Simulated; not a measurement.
# InSb: moving Sb off its site

InSb, F-43m, a = 6.478 Å (as given, not relaxed at this level: 3.1 GPa). The program: PBE, PAW, 420 eV, Γ-centred 12×12×12 mesh on 2 atoms, Gaussian smearing 0.15 eV; no spin polarisation.

```
In Sb
1.0
     0.00000    3.23910    3.23910
     3.23910    0.00000    3.23910
     3.23910    3.23910    0.00000
In Sb
1 1
Direct
  0.00000 0.00000 0.00000
  0.75000 0.75000 0.75000
```

Atom 2 (Sb) moves by x along the unit vector (0.577, 0.577, 0.577), with its periodic images; all else is held. y is the free energy of the cell over the start, F the force along the path summed over the moved atoms.

| x (Å) | y (meV) | F (eV/Å) |
| --- | --- | --- |
| -0.3000 | ? | ? |
| -0.2250 | 142.0 | 1.10 |
| -0.1500 | 68.6 | 0.84 |
| -0.0750 | 18.6 | 0.48 |
| 0.0000 | 0.0 | 0.00 |
| 0.0750 | 21.7 | -0.60 |
| 0.1500 | 93.7 | -1.34 |
| 0.2250 | 227.4 | -2.25 |
| 0.2625 | 321.5 | -2.78 |
| 0.3000 | 436.3 | -3.36 |

**Question.** Fit y = c2 x² + c3 x³ + c4 x⁴ to the energies of the other rows, give the force constant, and predict energy and force of the missing row.

**Answer.** Least squares on the rows shown. y = 3558.5 x² + 3749.0 x³ + 1814.8 x⁴. The force constant is 2 c2 = 7.12 eV/Å², for the cell as given, at 3.1 GPa (for all images moving together, not for a lone atom). With two atoms in a cubic cell this is the optical mode at Γ (in a metal it hangs on mesh and smearing): ω = 521.5 √(2 c2/μ) = 181 cm⁻¹ for μ = 59.09 u. The force −dy/dx at the missing row is 1.32 eV/Å (computed 1.28). At x = -0.3000 the fit asked for gives 233.7 meV. The run gave 231.8 meV, so the fit is 1.9 meV too high, a small miss on the scale of the series.

Cost: 10 of the runs behind this (PBE single point; inputs of 2 atoms) took 20 to 59 s of wall time each (median 40 s), on one thread of Intel Xeon at 2.5 GHz (Skylake/Cascade Lake). Launch command: `dft run input.yaml --threads 1 --pin off --max-ram 2560MiB --backend cpu --events-out ev --progress --plain --runs-dir out`. The hosts were shared with other jobs. The program was a development build.
